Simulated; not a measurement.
Put Al₃Cu in Cmmm (No. 65): Al on 4i and 2b; Cu on 2d.

Theory: DFT PBE, scalar-relativistic, plane waves, PAW. Cutoff 420 eV, Γ-centred mesh, Gaussian smearing, no spin polarisation.

Formation energies are uncorrected and refer to the elements' standard structures at the same level.

Problem. Give the relaxed lattice parameters and positions.

Solution.

Space group Cmmm (No. 65). a = 4.189 Å, b = 11.592 Å, c = 2.821 Å, α = 90.00°, β = 90.00°, γ = 90.00°
```tsv
atom	site	symmetry	x	y	z
Al	4i	m2m	0.0000	0.1816	0.0000
Al	2b	mmm	0.5000	0.0000	0.0000
Cu	2d	mmm	0.0000	0.0000	0.5000
```

Al on a site of symmetry m2m is surrounded by 2 Cu at 2.53 Å, 2 Al at 2.63 Å and 4 Al at 2.82–2.97 Å; Al on a site of symmetry mmm is surrounded by 4 Cu at 2.53 Å and 6 Al at 2.82–2.97 Å; Cu has 8 Al at 2.53 Å and 2 Cu at 2.82 Å. Another local minimum with the same sites may exist.

Problem. And its energy and gap?

Solution. The formation energy is +0.02 eV/atom. The gap on the 12×12×16 mesh of the 4-atom cell is 0 eV (a metal). The formation energy is too near zero to say whether this cell lies below the elements.

The last run used Gaussian smearing of 0.10 eV. For metals, differences of a few meV/atom aren't resolved. Symmetry constrained the relaxation, so the result can be a saddle point. Another cell of Al3Cu relaxed alike, in P4/mmm (a Materials Project cell), lies 110 meV/atom lower, so this cell isn't the stable form at this level.

Wall times with 4 atoms in the input, where recorded: PBE single point, 2.3 s; PBE cell relaxation (4 runs), 49 s to 9.2 min each. They ran on one thread of Arm Neoverse V2. Launch command: `dft run input.yaml --threads 1 --pin off --max-ram 2560MiB --backend cpu --events-out ev --progress --plain --runs-dir out`. Each time covers all that its run computed. The hosts were shared, so the times are rough. The program was a development build.
